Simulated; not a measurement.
# Electric field gradients in SrGaSiH

```yaml
crystal:
  lattice:
    - [4.18810, 0.00000, 0.00000]
    - [-2.09405, 3.62700, 0.00000]
    - [0.00000, 0.00000, 5.00250]
  atoms:
    - { symbol: Sr, position: [0.00000, 0.00000, 0.00000] }
    - { symbol: Ga, position: [0.66667, 0.33333, 0.54940] }
    - { symbol: Si, position: [0.33333, 0.66667, 0.44440] }
    - { symbol: H, position: [0.66667, 0.33333, 0.90310] }
```

Atoms are numbered in the order listed.

The cell is COD entry 4124020, as deposited and not checked against the literature; nothing was relaxed.

Levels of theory: DFT, PBE, all-electron PAW with datasets made for the crystal, scalar-relativistic; DFT, PBE, PAW with the program's default frozen-core files, scalar-relativistic.

For the crystal-made all-electron datasets (AE datasets): a Γ-centred 7×7×5 k mesh, Fermi–Dirac smearing of 0.02 eV, cutoff 340 eV (chosen by the program for this cell), no spin polarisation. PAW takes a cutoff of 420 eV at this cell. The runs share mesh, smearing and spin set-up.

No spin–orbit coupling: at heavy atoms the gradients can be off by tens of per cent for that reason.

Vzz is the principal value of largest size of the traceless field-gradient tensor, in 10²¹ V/m², and η = (Vxx − Vyy)/Vzz with |Vzz| ≥ |Vyy| ≥ |Vxx|.

```
site  site symmetry  Vzz (η), AE datasets      Vzz (η), PAW
 Sr1            3m.       3.42 (η = 0.00)   3.47 (η = 0.00)
 Ga2            3m.       6.04 (η = 0.00)   6.05 (η = 0.00)
 Si3            3m.      -2.85 (η = 0.00)  -2.82 (η = 0.00)
  H4            3m.       0.28 (η = 0.00)   0.28 (η = 0.00)
```

The Cartesian tensor at Ga2 from AE datasets, in 10²¹ V/m²:

```
-3.02  0.00  0.00
 0.00 -3.02  0.00
 0.00  0.00  6.04
```

Q: Taking Q(Sr-87) = 0.305 b, what quadrupole coupling constant follows at Sr1 from AE datasets?

A: Cq = eQVzz/h = 24.180 MHz × 0.305 × (3.42) = 25.2 MHz.

Of two timed runs behind this (inputs of 4 atoms), the shorter took 31 s of wall time and the longer 49 s, on one thread (processor not recorded). The program was a development build.
